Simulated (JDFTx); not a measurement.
# NiO2 (P-3m1) in JDFTx: reference runs

Aim: a first look at NiO2 with PBE, on the cell as given.

Everything below comes from runs of JDFTx 1.7.0 (patched build). Logs are shortened: lines on timing, memory, paths and dates and some standing lists are left out, and cuts for length are marked. The log counts tension as positive stress, the text compression.

## 1. Starting point

The structure is trigonal, space group P-3m1 (No. 164). The conventional cell has a = 2.799 Å, b = 2.799 Å, c = 4.618 Å, α = 90.00°, β = 90.00°, γ = 120.00°. Ni (site symmetry -3m) is surrounded by 6 O at 1.88 Å. O (site symmetry 3m) is surrounded by 3 Ni at 1.88 Å.

The cell comes from a database or a generator and needn't be the stable form of this composition.

## 2. Single point, PBE, collinear spin, ferromagnetic start

NiO2.in reads:

```
lattice \
    5.2889312074    -2.6444656037     0.0000000000 \
    0.0000000000     4.5803487846     0.0000000000 \
    0.0000000000     0.0000000000     8.7272711388
coords-type Lattice
ion Ni     0.0000000000     0.0000000000     0.5000000000 1
ion O      0.3333333333     0.6666666667     0.2939610000 1
ion O      0.6666666667     0.3333333333     0.7060390000 1

ion-species pseudo/Ni.upf
ion-species pseudo/O.upf
elec-cutoff 49 392
elec-ex-corr gga-PBE
kpoint-folding 11 11 6
elec-smearing Fermi 0.0018374661
elec-n-bands 22
spintype z-spin
initial-magnetic-moments Ni 1
elec-initial-magnetization 1 no
electronic-SCF nIterations 100 energyDiffThreshold 1e-09
electronic-minimize nIterations 30 energyDiffThreshold 1e-7
converge-empty-states yes
forces-output-coords Cartesian

dump-name run.$VAR
dump End Ecomponents EigStats BandEigs Kpoints Forces Stress
```

Potentials or basis: PseudoDojo-SR-PBE-0.5-standard.

Command:

```sh
> jdftx -c 1 -i NiO2.in -o NiO2.out
```

The program printed:

```text
*************** JDFTx 1.7.0 (patched build) ***************

Input parsed successfully to the following command list (including defaults):

basis kpoint-dependent
converge-empty-states yes
coords-type Lattice
core-overlap-check vector
coulomb-interaction Periodic
davidson-band-ratio 1.1
dump End Forces BandEigs EigStats Ecomponents Stress Kpoints
dump-name run.$VAR
elec-cutoff 49 392
elec-eigen-algo Davidson
elec-ex-corr gga-PBE
elec-initial-magnetization 1.000000 no
elec-n-bands 22 1
elec-smearing Fermi 0.00183747
electronic-minimize  \
	dirUpdateScheme      FletcherReeves \
	linminMethod         DirUpdateRecommended \
	nIterations          30 \
	history              15 \
	knormThreshold       0 \
	maxThreshold         no \
	energyDiffThreshold  1e-07 \
	nEnergyDiff          2 \
	convergeAll          no \
	alphaTstart          1 \
	alphaTmin            1e-10 \
	updateTestStepSize   yes \
	alphaTreduceFactor   0.1 \
	alphaTincreaseFactor 3 \
	nAlphaAdjustMax      3 \
	wolfeEnergy          0.0001 \
	wolfeGradient        0.9 \
	abortOnFailedStep    no \
	fdTest               no
electronic-scf  \
	nIterations	100 \
	energyDiffThreshold	1e-09 \
	residualThreshold	1e-07 \
	mixFraction	0.5 \
	qMetric	0.8 \
	history	10 \
	nEigSteps	2 \
	eigDiffThreshold	1e-08 \
	mixedVariable	Density \
	qKerker	0.8 \
	qKappa	-1 \
	verbose	no \
	mixFractionMag	1.5
exchange-regularization WignerSeitzTruncated
fluid None
fluid-ex-corr lda-TF lda-PZ
fluid-gummel-loop 10 1.000000e-05
fluid-minimize  \
	dirUpdateScheme      PolakRibiere \
	linminMethod         DirUpdateRecommended \
	nIterations          100 \
	history              15 \
	knormThreshold       0 \
	maxThreshold         no \
	energyDiffThreshold  0 \
	nEnergyDiff          2 \
	convergeAll          no \
	alphaTstart          1 \
	alphaTmin            1e-10 \
	updateTestStepSize   yes \
	alphaTreduceFactor   0.1 \
	alphaTincreaseFactor 3 \
	nAlphaAdjustMax      3 \
	wolfeEnergy          0.0001 \
	wolfeGradient        0.9 \
	abortOnFailedStep    no \
	fdTest               no
fluid-solvent H2O 55.338 ScalarEOS \
	epsBulk 78.4 \
	pMol 0.92466 \
	epsInf 1.77 \
	Pvap 1.06736e-10 \
	sigmaBulk 4.62e-05 \
	Rvdw 2.61727 \
	Res 1.42 \
	tauNuc 343133 \
	poleEl 15 7 1
forces-output-coords Cartesian
initial-magnetic-moments  \
	Ni 1
ion Ni   0.000000000000000   0.000000000000000   0.500000000000000 1
ion O   0.333333333300000   0.666666666700000   0.293961000000000 1
ion O   0.666666666700000   0.333333333300000   0.706039000000000 1
ion-species pseudo/Ni.upf
ion-species pseudo/O.upf
ion-width 0
ionic-minimize  \
	dirUpdateScheme      L-BFGS \
	linminMethod         DirUpdateRecommended \
	nIterations          0 \
	history              15 \
	knormThreshold       0.0001 \
	maxThreshold         no \
	energyDiffThreshold  1e-06 \
	nEnergyDiff          2 \
	convergeAll          no \
	alphaTstart          1 \
	alphaTmin            1e-10 \
	updateTestStepSize   yes \
	alphaTreduceFactor   0.1 \
	alphaTincreaseFactor 3 \
	nAlphaAdjustMax      3 \
	wolfeEnergy          0.0001 \
	wolfeGradient        0.9 \
	abortOnFailedStep    no \
	fdTest               no
kpoint   0.000000000000   0.000000000000   0.000000000000  1.00000000000000
kpoint-folding 11 11 6
latt-move-scale 1 1 1
latt-scale 1 1 1
lattice  \
	   5.288931207400000   -2.644465603700000    0.000000000000000  \
[... 29 lines left out ...]
	CGBypass               no \
	recomputeResidual      no
spintype z-spin
subspace-rotation-factor 1 yes
symmetries automatic
symmetry-threshold 0.0001

---------- Setting up symmetries ----------

Found 24 point-group symmetries of the bravais lattice
Found 12 space-group symmetries with basis
Applied RMS atom displacement 2.49323e-10 bohrs to make symmetries exact.

---------- Initializing the Grid ----------
R =
[      5.28893     -2.64447            0  ]
[            0      4.58035            0  ]
[            0            0      8.72727  ]
unit cell volume = 211.419
G =
[    1.18799   0.685885         -0  ]
[          0    1.37177          0  ]
[          0         -0   0.719948  ]
Minimum fftbox size, Smin = [  48  48  80  ]
Chosen fftbox size, S = [  48  48  80  ]

---------- Initializing tighter grid for wavefunction operations ----------
R =
[      5.28893     -2.64447            0  ]
[            0      4.58035            0  ]
[            0            0      8.72727  ]
unit cell volume = 211.419
G =
[    1.18799   0.685885         -0  ]
[          0    1.37177          0  ]
[          0         -0   0.719948  ]
Minimum fftbox size, Smin = [  36  36  56  ]
Chosen fftbox size, S = [  36  36  56  ]

---------- Exchange Correlation functional ----------
Initalized PBE GGA exchange.
Initalized PBE GGA correlation.

---------- Setting up pseudopotentials ----------
Width of ionic core gaussian charges (only for fluid interactions / plotting) set to 0

Reading pseudopotential file 'pseudo/Ni.upf':
  'Ni' pseudopotential, 'PBE' functional
  Generated using ONCVPSP code by D. R. Hamann
  18 valence electrons, 4 orbitals, 6 projectors, 1001 radial grid points, with lMax = 2
    3S    l: 0   occupation:  2.0   eigenvalue: -4.081355
    3P    l: 1   occupation:  6.0   eigenvalue: -2.623460
    3D    l: 2   occupation:  8.0   eigenvalue: -0.326118
    4S    l: 0   occupation:  2.0   eigenvalue: -0.207378
  Core radius for overlap checks: 1.60 bohrs.

Reading pseudopotential file 'pseudo/O.upf':
  'O' pseudopotential, 'PBE' functional
  Generated using ONCVPSP code by D. R. Hamann
  6 valence electrons, 2 orbitals, 5 projectors, 936 radial grid points, with lMax = 2
    2S    l: 0   occupation:  2.0   eigenvalue: -0.880572
    2P    l: 1   occupation:  4.0   eigenvalue: -0.331869
  Core radius for overlap checks: 1.39 bohrs.

Initialized 2 species with 3 total atoms.

Folded 1 k-points by 11x11x6 to 726 k-points.

---------- Setting up k-points, bands, fillings ----------
Reduced to 84 k-points under symmetry.
Computing the number of bands and number of electrons
Calculating initial fillings.
nElectrons:  30.000000   nBands: 22   nStates: 168

----- Setting up reduced wavefunction bases (one per k-point) -----
average nbasis = 3463.781 , ideal nbasis = 3463.642

---------- Setting up ewald sum ----------
Optimum gaussian width for ewald sums = 1.978965 bohr.
Real space sum over 1521 unit cells with max indices [  6  6  4  ]
Reciprocal space sum over 2873 terms with max indices [  6  6  8  ]

---------- Allocating electronic variables ----------
Initializing wave functions:  linear combination of atomic orbitals
Note: number of bands (22) exceeds available atomic orbitals (18)
Ni (M=1) pseudo-atom majority spin occupations:   s ( 1 0.5 )  p ( 3 )  d ( 5 )
Ni (M=1) pseudo-atom minority spin occupations:   s ( 1 0 )  p ( 3 )  d ( 4.5 )
O pseudo-atom occupations:   s ( 2 )  p ( 4 )
	FillingsUpdate:  mu: +0.992654130  nElectrons: 30.000000  magneticMoment: [ Abs: 0.06931  Tot: +0.06406 ]
LCAOMinimize: Iter:   0  F: -190.8497927040087916  |grad|_K:  8.804e-03  alpha:  1.000e+00
	FillingsUpdate:  mu: +0.987662951  nElectrons: 30.000000  magneticMoment: [ Abs: 0.07042  Tot: +0.06579 ]
LCAOMinimize: Iter:   1  F: -191.6598364360873461  |grad|_K:  8.809e-03  alpha:  1.178e-01  linmin: -6.318e-02  cgtest:  8.389e-01
LCAOMinimize: 	Wrong curvature in test step, increasing alphaT to 3.533646e-01.
[... 30 lines of inner loops ...]
LCAOMinimize: Iter:  13  F: -195.9864772932493793  |grad|_K:  1.354e-06  alpha:  7.914e-01  linmin: -1.800e-03  cgtest:  8.521e-03
	FillingsUpdate:  mu: +0.310626618  nElectrons: 30.000000  magneticMoment: [ Abs: 0.01446  Tot: -0.00002 ]
LCAOMinimize: Iter:  14  F: -195.9864773095955286  |grad|_K:  8.211e-07  alpha:  2.189e-01  linmin:  9.773e-05  cgtest: -4.688e-03
LCAOMinimize: Converged (|Delta F|<1.000000e-06 for 2 iters).

-------- Electronic minimization -----------
Will mix electronic density at each iteration.
	FillingsUpdate:  mu: +0.310626618  nElectrons: 30.000000  magneticMoment: [ Abs: 0.01446  Tot: -0.00002 ]
	FillingsUpdate:  mu: +0.305800811  nElectrons: 30.000000  magneticMoment: [ Abs: 0.01446  Tot: -0.00002 ]
SCF: Cycle:  0   F: -196.073853455406436   dF: -8.738e-02   |Residual|: 1.941e-01   |deigs|: 7.814e-02
	FillingsUpdate:  mu: +0.290712886  nElectrons: 30.000000  magneticMoment: [ Abs: 0.00366  Tot: -0.00001 ]
SCF: Cycle:  1   F: -196.095262336199056   dF: -2.141e-02   |Residual|: 9.236e-02   |deigs|: 1.437e-02
	FillingsUpdate:  mu: +0.277704214  nElectrons: 30.000000  magneticMoment: [ Abs: 0.00099  Tot: -0.00000 ]
SCF: Cycle:  2   F: -196.075146728806772   dF: +2.012e-02   |Residual|: 1.205e-01   |deigs|: 1.671e-02
	FillingsUpdate:  mu: +0.286798640  nElectrons: 30.000000  magneticMoment: [ Abs: 0.00046  Tot: -0.00000 ]
SCF: Cycle:  3   F: -196.101319713866303   dF: -2.617e-02   |Residual|: 2.735e-02   |deigs|: 1.223e-02
	FillingsUpdate:  mu: +0.292754705  nElectrons: 30.000000  magneticMoment: [ Abs: 0.00081  Tot: -0.00000 ]
SCF: Cycle:  4   F: -196.101634371022271   dF: -3.147e-04   |Residual|: 1.514e-02   |deigs|: 5.967e-03
	FillingsUpdate:  mu: +0.290729587  nElectrons: 30.000000  magneticMoment: [ Abs: 0.00024  Tot: +0.00000 ]
SCF: Cycle:  5   F: -196.101742226006223   dF: -1.079e-04   |Residual|: 3.417e-03   |deigs|: 1.978e-03
	FillingsUpdate:  mu: +0.291120321  nElectrons: 30.000000  magneticMoment: [ Abs: 0.00039  Tot: -0.00000 ]
SCF: Cycle:  6   F: -196.101746864903987   dF: -4.639e-06   |Residual|: 1.341e-03   |deigs|: 4.711e-04
	FillingsUpdate:  mu: +0.291343970  nElectrons: 30.000000  magneticMoment: [ Abs: 0.00033  Tot: +0.00000 ]
SCF: Cycle:  7   F: -196.101748673451198   dF: -1.809e-06   |Residual|: 9.446e-04   |deigs|: 2.429e-04
	FillingsUpdate:  mu: +0.291545509  nElectrons: 30.000000  magneticMoment: [ Abs: 0.00018  Tot: +0.00000 ]
SCF: Cycle:  8   F: -196.101749180640013   dF: -5.072e-07   |Residual|: 1.841e-04   |deigs|: 2.028e-04
	FillingsUpdate:  mu: +0.291551286  nElectrons: 30.000000  magneticMoment: [ Abs: 0.00008  Tot: +0.00000 ]
SCF: Cycle:  9   F: -196.101749212617307   dF: -3.198e-08   |Residual|: 1.193e-04   |deigs|: 9.196e-06
	FillingsUpdate:  mu: +0.291545002  nElectrons: 30.000000  magneticMoment: [ Abs: 0.00003  Tot: +0.00000 ]
SCF: Cycle: 10   F: -196.101749219365217   dF: -6.748e-09   |Residual|: 1.026e-04   |deigs|: 8.575e-06
	FillingsUpdate:  mu: +0.291553831  nElectrons: 30.000000  magneticMoment: [ Abs: 0.00002  Tot: +0.00000 ]
SCF: Cycle: 11   F: -196.101749226041278   dF: -6.676e-09   |Residual|: 1.204e-05   |deigs|: 1.178e-05
	FillingsUpdate:  mu: +0.291555558  nElectrons: 30.000000  magneticMoment: [ Abs: 0.00000  Tot: +0.00000 ]
SCF: Cycle: 12   F: -196.101749226624321   dF: -5.830e-10   |Residual|: 7.947e-06   |deigs|: 4.648e-06
	FillingsUpdate:  mu: +0.291554776  nElectrons: 30.000000  magneticMoment: [ Abs: 0.00000  Tot: +0.00000 ]
SCF: Cycle: 13   F: -196.101749226767907   dF: -1.436e-10   |Residual|: 2.390e-06   |deigs|: 4.027e-06
SCF: Converged (|Delta E|<1.000000e-09 for 2 iters).

Setting wave functions to eigenvectors of Hamiltonian
Converging empty states (this may take a while): |deigs|: 6.070e-05

# Stress tensor in Cartesian coordinates [Eh/a0^3]:
[ -0.000117161            0            0  ]
[            0 -0.000117161            0  ]
[            0            0 -3.31135e-05  ]

# Ionic positions in lattice coordinates:
ion Ni   0.000000000000000   0.000000000000000   0.500000000000000 1
ion O   0.333333333333333   0.666666666666667   0.293961000000000 1
ion O   0.666666666666667   0.333333333333333   0.706039000000000 1

# Forces in Cartesian coordinates:
force Ni   0.000000000000000  -0.000000000000000   0.000000000000000 1
force O  -0.000000000000000   0.000000000000000   0.001414312669984 1
force O   0.000000000000000  -0.000000000000000  -0.001414312669984 1

# Energy components:
   Eewald =      -96.8100099775832064
       EH =       87.3355748867419805
     Eloc =     -230.8422572935607491
      Enl =      -31.2108856041268972
      Exc =      -29.6108473668284198
 Exc_core =        4.6781677632293652
       KE =      100.3585086317980171
-------------------------------------
     Etot =     -196.1017489603298714
       TS =        0.0000002664380427
-------------------------------------
        F =     -196.1017492267679074

IonicMinimize: Iter:   0  F: -196.101749226767907  |grad|_K:  6.667e-04
IonicMinimize: None of the convergence criteria satisfied after 0 iterations.

#--- Lowdin population analysis ---
# oxidation-state Ni +1.365
# magnetic-moments Ni +0.000
# oxidation-state O -0.623 -0.623
# magnetic-moments O -0.000 -0.000

Dumping 'run.eigStats' ...
	eMin: -3.557098 at state 3 ( [ +0.000000 +0.000000 +0.500000 ] spin 1 )
	HOMO: +0.274321 at state 121 ( [ +0.090909 +0.090909 +0.500000 ] spin -1 )
	mu  : +0.291555
	LUMO: +0.306533 at state 20 ( [ +0.000000 +0.272727 -0.333333 ] spin 1 )
	eMax: +1.018007 at state 15 ( [ +0.000000 +0.181818 -0.166667 ] spin 1 )
	HOMO-LUMO gap: +0.032212
	Optical gap  : +0.042032 at state 20 ( [ +0.000000 +0.272727 -0.333333 ] spin 1 )
Done!
[note: mu as printed may lie anywhere between the filled and the empty levels]
```

Run time: 13 min. Hardware: 1 thread of Arm Neoverse V1, shared host; peak memory 0.65 GiB.

Results:

```
Free energy            : -5336.2004 eV
Pressure               : 2.6 GPa
Largest force          : 0.073 eV/Å
Band gap on the k mesh : 0.88 eV, indirect (least direct gap 1.14 eV)
Net moment             : 0.00 μB per cell
Absolute moment        : 0.00 μB per cell
Loewdin charges        : Ni +1.36; O -0.62 e
```

Forces on the atoms (eV/Å):
```
Ni   0.000  0.000  0.000
O    0.000  0.000  0.073
O    0.000  0.000 -0.073
```

Stress tensor (GPa, compression positive):
```
3.45 0.00 0.00
0.00 3.45 0.00
0.00 0.00 0.97
```

Levels at points of the mesh, in eV from the valence-band top:
Spin up:
```csv
k point,band 13,band 14,band 15,band 16,band 17,band 18
"(0.00, 0.00, 0.00)",-1.12,-0.79,-0.39,2.15,2.15,7.69
"(0.00, 0.00, 0.50)",-1.16,-1.16,-0.09,2.19,2.19,9.76
```
Spin down:
```tsv
k point	band 12	band 13	band 14	band 15	band 16	band 17	band 18	band 19
(0.00, 0.00, 0.00)	-1.12	-1.12	-0.79	-0.39	2.15	2.15	7.69	11.12
(0.00, 0.00, 0.50)	-2.07	-1.16	-1.16	-0.09	2.19	2.19	9.76	9.96
```

Caveat: the starting moments collapsed, and a magnetic state may lie lower; an odd mesh through Γ misses points on the zone boundary, where band edges often lie.
